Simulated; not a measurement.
# CdO (Monteponite) (Fm-3m): settings compared, part 2 of 2

### Step 3. Single point, PBE

input.yaml

```yaml
crystal:
  lattice:
    - [0.0, 2.3495, 2.3495]
    - [2.3495, 0.0, 2.3495]
    - [2.3495, 2.3495, 0.0]
  atoms:
    - { symbol: Cd, position: [0.0, 0.0, 0.0] }
    - { symbol: O, position: [0.5, 0.5, 0.5] }
hamiltonian:
  xc: pbe
  pseudopotentials: { kind: paw }
kpoints:
  mp_grid: { grid: [10, 10, 10] }
scf:
  occupations: { method: fermi_dirac, width: 0.05 }
basis:
  ecutwfc: "300 eV"
output:
  forces: true
  stress: true
  eigenvalues: true
```

Potentials or basis: built-in PAW.

Started as:

```console
> dft run input.yaml --threads 2 --pin off --max-ram 5120MiB --backend cpu --events-out ev --progress --plain --runs-dir out
```

Output:

```text
Warning: basis.ecutwfc = 300 eV is below the records' recommended 420 eV, and the density's cutoff is lower with it unless basis.ecutrho_ratio is high enough to keep the records' density cutoff: compare with a run at a higher cutoff
Warning: RAYON_NUM_THREADS=2 ignored (pool sized by the plan → 2); use --threads N
Engine: dft, aarch64-unknown-linux-gnu
Pseudopotentials: kind: paw
Pseudopotential: Cd, paw, valence charge 20, recommended cutoff 420 eV (normal), Cd.paw
Pseudopotential: O, paw, valence charge 6, recommended cutoff 420 eV (normal), O.paw
Functional definition: PBE
  parameter kappa = 0.804
  parameter beta = 0.06672455060314922
  exchange = pbe_x(kappa = kappa, mu = beta*pi^2/3)
  correlation = pbe_c(beta = beta)
Crystal: 2 atoms, lattice volume = 25.939 Å³
Basis set: ecut = 300 eV, 331 PW (Γ), exchange–correlation on 40×40×40 points (8 copies of the dense FFT grid, shifted against one another)
Bands: 17, of which v1, the nominal top of the filled ones, is band 13 counted from 1 (12 counted from 0)
Symmetry: 48 space group operations
Space group: Fm-3m (ITA 225), of the structure as read, at distance tolerance 3.0e-5 Å
k-points: 47 of 1000
Non-local potential: Cd, projectors of the file, l = 0: 3, l = 1: 2, l = 2: 2, l = 3: 1
Non-local potential: O, projectors of the file, l = 0: 2, l = 1: 2, l = 2: 1
PAW form: soft (Blöchl's): semilocal exchange-correlation on the pseudo side does not see the compensation charge
PAW one-centre angular grid: Cd, 590 points (default); XC on 64 Gauss nodes
PAW one-centre angular grid: O, 110 points (default); XC on 64 Gauss nodes
Initial density: superposition of atomic densities (neutral atoms: chi_scale 0, normalization atom), corrected by the library's trained network
Initial wavefunctions: pseudopotential atomic-orbital guess
Functional: x = pbe(κ = 0.804, μ = 0.2195149727645171), c = pbe(β = 0.06672455060314922)
SCF iter   1: F=—  HF=-8820.857452 eV  |F-HF|=—  |Δ(HF+E_count)|=         —  Δρ=1.69e-2  dr2=2.00e-2  ethr=1.77e-3  ⟨swp⟩=4.2  Hψ=3364  notcnv=0
preconditioner: auto → none  [insulator: Δε(μ)=0.521 eV  Ē_g=15.461 eV  σ=0.050 eV  W_gap=0.96  n_scr=14 (ndim 8)  ℏωp=30.9 eV  f_vac=0.000  D(μ)=0.04/eV (n_scr^D=0)  ε∞_Penn≈5.0]
SCF iter   2: F=—  HF=-8820.856628 eV  |F-HF|=—  |Δ(HF+E_count)|=   8.23e-4  Δρ=6.72e-3  dr2=2.71e-3  ethr=7.70e-5  ⟨swp⟩=2.8  Hψ=1727  notcnv=0
SCF iter   3: F=—  HF=-8820.858063 eV  |F-HF|=—  |Δ(HF+E_count)|=   1.43e-3  Δρ=1.70e-3  dr2=3.02e-4  ethr=1.04e-5  ⟨swp⟩=2.0  Hψ=1349  notcnv=0
SCF iter   4: F=—  HF=-8820.858069 eV  |F-HF|=—  |Δ(HF+E_count)|=   5.92e-6  Δρ=5.13e-4  dr2=2.09e-5  ethr=1.16e-6  ⟨swp⟩=2.0  Hψ=1304  notcnv=0
SCF iter   5: F=—  HF=-8820.858085 eV  |F-HF|=—  |Δ(HF+E_count)|=   1.66e-5  Δρ=5.94e-5  dr2=2.03e-7  ethr=8.04e-8  ⟨swp⟩=2.1  Hψ=1217  notcnv=0
SCF iter   6: F=-8820.858086 eV  HF=-8820.858086 eV  |F-HF|=2.62e-9  |Δ(HF+E_count)|=   5.31e-7  Δρ=4.60e-6  dr2=1.61e-9  ethr=3.85e-10  ⟨swp⟩=4.7  Hψ=3070  notcnv=0
SCF 1 converged in 6 iterations: F = -8820.858086 eV  dr2 = 1.61e-9
SCF converged after 6 iterations
Free energy (F): -8820.858086 eV
Harris-Foulkes:  -8820.858086 eV  (|F-HF|=2.62e-9)
Internal energy: -8820.857557 eV  (E = F + TS)
E sigma→0 (E₀):  -8820.857821 eV
Entropy (-TS):   -0.000529 eV (-0.265 meV/atom)
Fermi energy:    12.875742 eV
--- Per-component energies (eV) ---
  E_band       = -353.059583
  E_kinetic    = 685.291736
  E_local      = -3034.255620  (includes V_loc(G=0)·N_el)
  E_nonlocal   = 79.384347
  E_hartree    = 1406.016593
  E_xc         = -251.604834
  E_vxc        = -317.242303  (∫ρ·V_xc dr)
  E_paw        = -4242.098857  (= ΣΔE_a)
  E_vpaw       = -578.279409  (= ΣTr[D̂ρ^β])
  E_aug_tail   = 0.009152  (compensation charges beyond the density's cutoff)
  E_ewald      = -3463.600073
  E_smearing   = -0.000529  (= −TS)
  E_closure    = 0.000000  (closes the sum)
  Σ components = -8820.858086   (vs F -8820.858086, Δ=0.00e0)
--- Forces (eV/Å), atoms counted from 1 ---
  atom   1  Cd    -0.00000000     0.00000000     0.00000000
  atom   2  O      0.00000000    -0.00000000    -0.00000000
  max |Σ_I F_I| component: 2.09e-29 eV/Å
--- Stress (GPa, compression-positive) ---
        6.632400      -0.000000       0.000000
       -0.000000       6.632400       0.000000
       -0.000000       0.000000       6.632400
  P = ⅓ Tr σ = 6.6324 GPa (66.324 kbar)
--- Band table (eV; the first three rows and the last of 47) ---
  k-point 0: bands = ["-87.8085", "-48.8800", "-48.8800", "-48.8800", "-4.7467", "5.9568", "5.9568", "5.9568", "6.2583", "6.2583", "11.2846", "11.2846", "11.2846", "12.2469", "27.2248", "29.7242", "29.7242"]
  k-point 1: bands = ["-87.8084", "-48.8807", "-48.8797", "-48.8797", "-4.6780", "5.9210", "5.9750", "5.9750", "6.1939", "6.1939", "10.4443", "11.4507", "11.4507", "13.2732", "26.1771", "28.8794", "28.8794"]
  k-point 2: bands = ["-87.8082", "-48.8850", "-48.8801", "-48.8801", "-4.4941", "5.7671", "5.8577", "5.8577", "6.2029", "6.2029", "9.5356", "11.8135", "11.8135", "14.6467", "23.9720", "27.3438", "27.3438"]
  k-point 46: bands = ["-87.8072", "-48.8910", "-48.8885", "-48.8846", "-4.0205", "5.7140", "5.8463", "6.0109", "6.6550", "6.8510", "9.3970", "9.9572", "10.8169", "18.4545", "21.4236", "21.9416", "23.7753"]
```

Wall time 0.61 s (2 threads of Arm Neoverse V1, shared host); peak memory 0.26 GiB.

Results:

- Free energy: -8820.8581 eV
- Pressure: 6.6 GPa
- Band gap on the k mesh: none (metal or under the smearing width)

Levels at points of the mesh, in eV from the Fermi level:
```csv
k point,band 11,band 12,band 13,band 14,band 15,band 16
"(0.00, 0.00, 0.00)",-1.59,-1.59,-1.59,-0.63,14.35,16.85
"(0.00, 0.00, -0.50)",-3.97,-0.16,-0.16,4.24,7.17,11.72
"(0.00, -0.50, -0.50)",-4.48,-2.50,-2.50,3.74,8.38,11.05
```

Caveat: the pressure holds a Pulay correction of +25.5 GPa for the finite cutoff; this crystal is a semiconductor, whose small gap the functional closes, so the metal is an error of the method; the cutoff lies under the one recommended for these potentials.

### Step 4. Single point, PBE

input.yaml: that of step 3 with these lines changed.

```diff
@@ -12,7 +12,5 @@
 kpoints:
-  mp_grid: { grid: [10, 10, 10] }
+  mp_grid: { grid: [13, 13, 13] }
 scf:
   occupations: { method: fermi_dirac, width: 0.05 }
-basis:
-  ecutwfc: "300 eV"
 output:
```

Potentials or basis: built-in PAW.

Started as:

```console
> dft run input.yaml --threads 2 --pin off --max-ram 5120MiB --backend cpu --events-out ev --progress --plain --runs-dir out
```

Output:

```text
Warning: RAYON_NUM_THREADS=2 ignored (pool sized by the plan → 2); use --threads N
Engine: dft, aarch64-unknown-linux-gnu
Pseudopotentials: kind: paw
Pseudopotential: Cd, paw, valence charge 20, recommended cutoff 420 eV (normal), Cd.paw
Pseudopotential: O, paw, valence charge 6, recommended cutoff 420 eV (normal), O.paw
Functional definition: PBE
  parameter kappa = 0.804
  parameter beta = 0.06672455060314922
  exchange = pbe_x(kappa = kappa, mu = beta*pi^2/3)
  correlation = pbe_c(beta = beta)
Crystal: 2 atoms, lattice volume = 25.939 Å³
Basis set: ecut = 420 eV, 531 PW (Γ), exchange–correlation on 48×48×48 points (8 copies of the dense FFT grid, shifted against one another)
Bands: 17, of which v1, the nominal top of the filled ones, is band 13 counted from 1 (12 counted from 0)
[... 33 lines left out ...]
  E_nonlocal   = 83.885718
  E_hartree    = 1406.942466
  E_xc         = -250.363291
  E_vxc        = -315.642832  (∫ρ·V_xc dr)
  E_paw        = -4243.130171  (= ΣΔE_a)
  E_vpaw       = -578.821350  (= ΣTr[D̂ρ^β])
  E_aug_tail   = 0.002387  (compensation charges beyond the density's cutoff)
  E_ewald      = -3463.600073
  E_smearing   = -0.000495  (= −TS)
  E_closure    = -0.000000  (closes the sum)
  Σ components = -8821.419652   (vs F -8821.419652, Δ=0.00e0)
--- Forces (eV/Å), atoms counted from 1 ---
  atom   1  Cd    -0.00000000     0.00000000    -0.00000000
  atom   2  O      0.00000000    -0.00000000     0.00000000
  max |Σ_I F_I| component: 2.22e-29 eV/Å
--- Stress (GPa, compression-positive) ---
        6.081271      -0.000000      -0.000000
       -0.000000       6.081271       0.000000
        0.000000      -0.000000       6.081271
  P = ⅓ Tr σ = 6.0813 GPa (60.813 kbar)
--- Band table (eV; the first three rows and the last of 84) ---
  k-point 0: bands = ["-87.7085", "-48.7996", "-48.7996", "-48.7996", "-4.6619", "5.9954", "5.9954", "5.9954", "6.3000", "6.3000", "11.3353", "11.3353", "11.3353", "12.2880", "27.2145", "29.7355", "29.7355"]
  k-point 1: bands = ["-87.7085", "-48.8005", "-48.7997", "-48.7997", "-4.6208", "5.9721", "6.0082", "6.0082", "6.2558", "6.2558", "10.7143", "11.4201", "11.4201", "12.9963", "26.5895", "29.0533", "29.1837"]
  k-point 2: bands = ["-87.7083", "-48.8032", "-48.8001", "-48.8001", "-4.5044", "5.8897", "5.9811", "5.9811", "6.2052", "6.2052", "9.9328", "11.6484", "11.6484", "14.0484", "25.0155", "28.0579", "28.0579"]
  k-point 83: bands = ["-87.7072", "-48.8114", "-48.8101", "-48.8060", "-3.9177", "5.7791", "5.8144", "5.9304", "6.6703", "6.8548", "9.5672", "9.8467", "10.9483", "18.7100", "21.3317", "21.7281", "23.7013"]
```

Wall time 1.1 s (2 threads of Arm Neoverse V1, shared host); peak memory 0.3 GiB.

Results:

- Free energy: -8821.4197 eV
- Pressure: 6.1 GPa
- Band gap on the k mesh: none (metal or under the smearing width)

Caveat: the pressure holds a Pulay correction of +0.5 GPa for the finite cutoff; this crystal is a semiconductor, whose small gap the functional closes, so the metal is an error of the method.

### Step 5. Summary

```csv
task,level,cell,k mesh,cutoff (eV),gap on the mesh (eV),pressure (GPa)
relaxation of cell and atoms,PBEsol+D3(BJ),relaxed,10 × 10 × 10,420,-,0.0
single point,PBE,as given,10 × 10 × 10,300,none,6.6
single point,PBE,as given,13 × 13 × 13,420,none,6.1
```

Alike in all rows: potentials or basis built-in PAW; no spin polarisation; smearing fermi-dirac 0.05 eV.

Caveats: this crystal is a semiconductor, whose small gap the functional closes, so the metal is an error of the method (some runs); the plane-wave basis is chosen anew once the cell has moved, so the energies of steps on either side of that aren't comparable (some runs); the PAW data sets come from PBE, with cores solved anew for the run's functional, which leaves a small shift of forces and pressure (some runs); the pressure holds a Pulay correction of +25.5 GPa for the finite cutoff (some runs); the cutoff lies under the one recommended for these potentials (some runs).

Absolute energies hang on the potentials; compare differences alone.
